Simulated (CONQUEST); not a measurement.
# SiC (Moissanite 3C) in CONQUEST: convergence with smearing width

Input of the first run (smearing width 0.4 eV); the others differ in this setting and in those tied to it:

File Conquest_input:

```
IO.Title SiC
IO.Coordinates coords.dat
IO.FractionalAtomicCoords T
IO.Iprint 2
IO.Iprint_init 1
General.NumberOfSpecies 2
General.PseudopotentialType hamann
AtomMove.TypeOfRun static
AtomMove.FullStress T
Grid.GridCutoff 120
DM.SolutionMethod diagon
Diag.MPMesh T
Diag.GammaCentred T
Diag.MPMeshX 9
Diag.MPMeshY 9
Diag.MPMeshZ 6
Diag.kT 0.01469973
minE.SCTolerance 1e-6
Diag.SmearingType 1
Diag.MPOrder 1
SC.MaxIters 100
IO.AtomChargeOutput T
%block ChemicalSpeciesLabel
1 28.090 Si
2 12.010 C
%endblock
```

File coords.dat:

```
    5.8233258888     0.0000000000     0.0000000000
    0.0000000000     5.8233258888     0.0000000000
    0.0000000000     0.0000000000     8.2354264511
4
  0.4616550000   0.5126260000   0.4975360000 1 T T T
  0.9616550000   0.0126260000   0.9975360000 1 T T T
  0.0016905000   0.4974805000   0.2872075000 2 T T T
  0.5016905000   0.9974805000   0.7872075000 2 T T T
```

Potentials or basis: PseudoDojo NC PBE, SZP, grid cutoff 120 Ha.

Launch:

```bash
$ OMP_NUM_THREADS=1 Conquest
```

The cell isn't the ideal one: atoms moved at random.

Hardware: 1 thread of AMD EPYC 7B13 (Zen 3), on a shared host.

| smearing width | energy less the tightest run (meV/atom) | SCF cycles | CPU time (s) | peak memory (GiB) |
| --- | --- | --- | --- | --- |
| 0.4 eV | 0.21 | 7 | 49 | 0.39 |
| 0.3 eV | 0.08 | 7 | 48 | 0.39 |
| 0.2 eV | 0.02 | 7 | 48 | 0.39 |
| 0.1 eV | 0.01 | 7 | 48 | 0.39 |
| 0.05 eV | 0.00 | 7 | 50 | 0.39 |
| 0.025 eV | 0.01 | 7 | 50 | 0.39 |
| 0.01 eV | 0.00 | 7 | 51 | 0.39 |
| 0.005 eV | 0.00 | 7 | 57 | 0.39 |

Against the tightest run, the energy stays within 1 meV/atom from 0.4 eV on. The tightest run that finished is the yardstick and may itself not be fully converged.

Caveat, for the tightest run too: the atomic basis is small.
